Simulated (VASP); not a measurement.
Input of a VASP 6.6.1 run:

Contents of INCAR:

```
SYSTEM = ZrSe3
ALGO     = Normal         ! electronic algorithm
EDIFF    = 1E-7           ! SCF threshold, eV
EDIFFG   = -0.005         ! ionic threshold
ENCUT    = 600            ! plane-wave cutoff, eV
GGA      = PS             ! functional
IBRION   = 2              ! ionic algorithm
ISIF     = 3              ! what is computed and relaxed
ISMEAR   = 0              ! smearing method
KPAR     = 4            
LASPH    = .True.         ! aspherical terms in the spheres
LCHARG   = .False.        ! write CHGCAR
LREAL    = .False.        ! projectors in reciprocal space
LWAVE    = .False.        ! write WAVECAR
NELM     = 80             ! most SCF steps
NSW      = 90             ! ionic steps
PREC     = Accurate       ! precision mode
SIGMA    = 0.03           ! smearing width, eV
```

The input KPOINTS:

```
k-points
0
Gamma
  6 8 4
  0 0 0
```

The input POSCAR:

```
ZrSe3                                   
1.0
    5.3517146102      0.0000000000      0.0007289686
    0.0000000000      3.7244516277      0.0000000000
   -1.2146466863      0.0000000000      9.3939675884
  Zr              Se            
     2     6
Direct
     0.2856355469883609    0.2500000000000000    0.6572460849380443
     0.7143644530116391    0.7500000000000000    0.3427539150619558
     0.7629076560297603    0.2500000000000000    0.5552351176639817
     0.2370923439702395    0.7500000000000000    0.4447648823360184
     0.4503532516301996    0.2500000000000000    0.1748812150112923
     0.5496467483698004    0.7500000000000000    0.8251187849887076
     0.8943208961292949    0.2500000000000000    0.1697833250589897
     0.1056791038707050    0.7500000000000000    0.8302166749410103
```

Potentials or basis: VASP PAW PBE potentials, release 64 (Zr_sv, Se).

Launch:

```sh
$ cat potpaw_PBE.64/Zr_sv/POTCAR potpaw_PBE.64/Se/POTCAR > POTCAR
$ mpirun -np 4 vasp_std > vasp.out
```

Question: Predict the band gap on the k mesh.

Answer: None (metal or under the smearing width).

Final structure:
```
Zr Se
1.0
     5.35201    0.00000    0.00078
     0.00000    3.72183    0.00000
    -1.21463    0.00000    9.39991
Zr Se
2 6
Direct
  0.28557 0.25000 0.65719
  0.71443 0.75000 0.34281
  0.76291 0.25000 0.55520
  0.23709 0.75000 0.44480
  0.45033 0.25000 0.17493
  0.54967 0.75000 0.82507
  0.89438 0.25000 0.16983
  0.10562 0.75000 0.83017
```

Cost: the PBEsol cell relaxation behind this (8 atoms in its input) needed 8.1 min of wall time on 4 MPI ranks of Intel Xeon Platinum 8259CL (Skylake/Cascade Lake). The host was shared with other jobs.
